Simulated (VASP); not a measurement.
The system is LaSb.

```
La Sb
1.0
     0.00000    3.24500    3.24500
     3.24500    0.00000    3.24500
     3.24500    3.24500    0.00000
La Sb
1 1
Direct
  0.00000 0.00000 0.00000
  0.50000 0.50000 0.50000
```

```yaml
Program: VASP 6.6.1
Task: relaxation of cell and atoms
Functional: r2SCAN
Potentials_or_basis: VASP PAW PBE potentials, release 64 (La, Sb)
Cutoff: 600 eV
k_mesh: 6 × 6 × 6
Occupations: fermi-dirac, width 0.05 eV
Spin: no spin polarisation
```

At the start: pressure 1.9 GPa; volume 34.17 Å³/atom.

Question: Where does the relaxation end?

Answer: Over 3 steps the energy falls by 6.6 meV/atom and the volume is 35.31 Å³/atom (+3.3 %); space group Fm-3m (No. 225, to 0.05 Å).

Step by step:
```
step  energy change (eV)  largest force (eV/Å)  pressure (GPa)  volume (Å³)
   1              0.0000                0.0000            1.92        68.34
   2             -0.0051                0.0000           -1.36        72.48
   3             -0.0133                0.0000            0.00        70.62
```

Final structure:
```yaml
crystal:
  lattice:
    - [0.00000, 3.28062, 3.28062]
    - [3.28062, 0.00000, 3.28062]
    - [3.28062, 3.28062, 0.00000]
  atoms:
    - { symbol: La, position: [0.00000, 0.00000, 0.00000] }
    - { symbol: Sb, position: [0.50000, 0.50000, 0.50000] }
```

Caveat: the PAW data sets were made with another functional, which shifts forces and pressure a little.

Time and hardware: the r2SCAN cell relaxation behind this (2 atoms in its input) took 6.4 min of wall time on one MPI rank of Intel Xeon Platinum 8259CL (Skylake/Cascade Lake). Command: `mpirun -np 1 vasp_std > vasp.out`. The host was shared, so the time is rough.
